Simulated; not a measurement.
Input for the program (plane-wave DFT, PAW):

```yaml
crystal:
  lattice:
    - [-3.1885, 3.1885, 2.809]
    - [3.1885, -3.1885, 2.809]
    - [3.1885, 3.1885, -2.809]
  atoms:
    - { symbol: Sc, position: [0.6744, 0.1744, 0.8488] }
    - { symbol: Sc, position: [0.1744, 0.3256, 0.5] }
    - { symbol: Sc, position: [0.3256, 0.8256, 0.1512] }
    - { symbol: Sc, position: [0.8256, 0.6744, 0.5] }
    - { symbol: Co, position: [0.25, 0.25, 0.0] }
    - { symbol: Co, position: [0.75, 0.75, 0.0] }
basis:
  ecutwfc: 420
kpoints:
  mp_grid: { grid: [8, 8, 8] }
hamiltonian:
  xc: pbe
scf:
  occupations: { method: gaussian, width: 0.1 }
output:
  forces: true
  stress: true
  eigenvalues: true
  populations: true
```

Launched with
```bash
dft run input.yaml --threads 1 --pin off --max-ram 2560MiB --backend cpu --events-out ev --progress --plain --runs-dir out
```

Theory: DFT PBE, scalar-relativistic, plane waves, PAW.

Part of what the program printed, abridged (final results; tables in files aren't shown):

```
SCF 1 converged in 7 iterations: F = -18797.058756 eV  dr2 = 8.67e-8
SCF converged after 7 iterations
Free energy (F): -18797.058756 eV
Harris-Foulkes:  -18797.058756 eV  (|F-HF|=2.73e-8)
Internal energy: -18797.024239 eV  (E = F + TS)
E sigma→0 (E₀):  -18797.041498 eV
Entropy (-TS):   -0.034517 eV (-5.753 meV/atom)
Fermi energy:    11.638304 eV
--- Per-component energies (eV) ---
  E_band       = -1282.252701
  E_kinetic    = 1957.994812
  E_local      = -11143.048675  (includes V_loc(G=0)·N_el)
  E_nonlocal   = 1239.434595
  E_hartree    = 4520.467647
  E_xc         = -735.997133
  E_vxc        = -927.765662  (∫ρ·V_xc dr)
  E_paw        = -6855.825900  (= ΣΔE_a)
  E_vpaw       = -1449.796205  (= ΣTr[D̂ρ^β])
  E_aug_tail   = 0.000152  (compensation charges beyond the density's cutoff)
  E_ewald      = -7780.049737
  E_smearing   = -0.034517  (= −TS)
--- Forces (eV/Å), atoms counted from 1 ---
  atom   1  Sc     0.14371131     0.14371131     0.00000000
  atom   2  Sc    -0.14371131     0.14371131     0.00000000
  atom   3  Sc    -0.14371131    -0.14371131     0.00000000
  atom   4  Sc     0.14371131    -0.14371131     0.00000000
  atom   5  Co     0.00000000     0.00000000     0.00000000
  atom   6  Co     0.00000000     0.00000000     0.00000000
--- Stress (GPa, compression-positive) ---
       -2.409310       0.000000       0.000000
        0.000000      -2.409310       0.000000
        0.000000       0.000000      -1.587174
  P = ⅓ Tr σ = -2.1353 GPa (-21.353 kbar)
--- Band table (eV; the first three rows and the last of 59) ---
  k-point 0: bands = ["-82.7933", "-82.7898", "-46.1088", "-46.1088", "-46.1046", "-46.1046", "-46.0766", "-46.0303", "-37.7823", "-37.7386", "-37.7105", "-37.7105", "-16.5908", "-16.4999", "-16.4999", "-16.4686", "-16.4304", "-16.4304", "-16.3443", "-16.2973", "-16.2506", "-16.2506", "-16.2337", "-16.2184", "5.5186", "9.0639", "9.1144", "9.4056", "9.4056", "9.7368", "9.8371", "10.2642", "10.2788", "10.8396", "10.8396", "11.0978", "11.5402", "11.5402", "11.7438", "12.1984", "12.1984", "12.3597", "12.3929", "12.4330", "12.4330", "12.5390", "13.2693"]
  k-point 1: bands = ["-82.7934", "-82.7897", "-46.1089", "-46.1088", "-46.1046", "-46.1045", "-46.0766", "-46.0303", "-37.7799", "-37.7392", "-37.7121", "-37.7105", "-16.5829", "-16.5040", "-16.5004", "-16.4917", "-16.4274", "-16.4018", "-16.3370", "-16.2922", "-16.2657", "-16.2597", "-16.2346", "-16.2197", "5.6518", "9.0097", "9.1403", "9.4333", "9.4608", "9.6876", "9.8790", "10.1358", "10.2675", "10.8579", "10.8911", "10.9256", "11.5141", "11.6293", "11.6832", "11.9958", "12.1329", "12.2536", "12.3828", "12.4184", "12.5007", "12.6259", "13.2945"]
  k-point 2: bands = ["-82.7933", "-82.7898", "-46.1090", "-46.1088", "-46.1046", "-46.1045", "-46.0766", "-46.0303", "-37.7734", "-37.7409", "-37.7166", "-37.7104", "-16.5595", "-16.5161", "-16.5134", "-16.5017", "-16.4177", "-16.3671", "-16.3182", "-16.3036", "-16.2816", "-16.2799", "-16.2376", "-16.2266", "6.0358", "8.8664", "9.2066", "9.4196", "9.5159", "9.6091", "9.9034", "10.0009", "10.2435", "10.5519", "10.8912", "11.0078", "11.3953", "11.5277", "11.5372", "12.0102", "12.0105", "12.2737", "12.3447", "12.4330", "12.4487", "12.5979", "13.3800"]
  k-point 58: bands = ["-82.7934", "-82.7898", "-46.1092", "-46.1092", "-46.1045", "-46.1045", "-46.0768", "-46.0303", "-37.7438", "-37.7438", "-37.7351", "-37.7168", "-16.5945", "-16.5885", "-16.4506", "-16.4300", "-16.4209", "-16.4209", "-16.3998", "-16.2593", "-16.2593", "-16.2494", "-16.2494", "-16.2188", "8.1749", "9.0767", "9.1143", "9.1143", "9.3727", "9.6290", "9.8718", "9.8718", "10.0525", "10.1703", "10.3061", "10.3985", "10.9013", "10.9013", "11.5425", "11.7644", "11.7644", "11.9425", "12.2933", "12.7794", "13.4051", "13.4051", "13.4738"]
--- Löwdin populations: 6 sites ---
  site symbol q [e]
     0     Sc     10.7877
     1     Sc     10.7877
     2     Sc     10.7877
     3     Sc     10.7877
     4     Co     16.9981
     5     Co     16.9981
  spilling = 0.010933 (of n_electrons = 78.000000)
```

Self-consistency was reached.

Time: 20 s on 1 thread of Intel(R) Xeon(R) Platinum 8488C (Sapphire Rapids), on a shared host, peak memory 0.58 GiB.

Spin polarisation was left out, and a magnetic state may lie lower.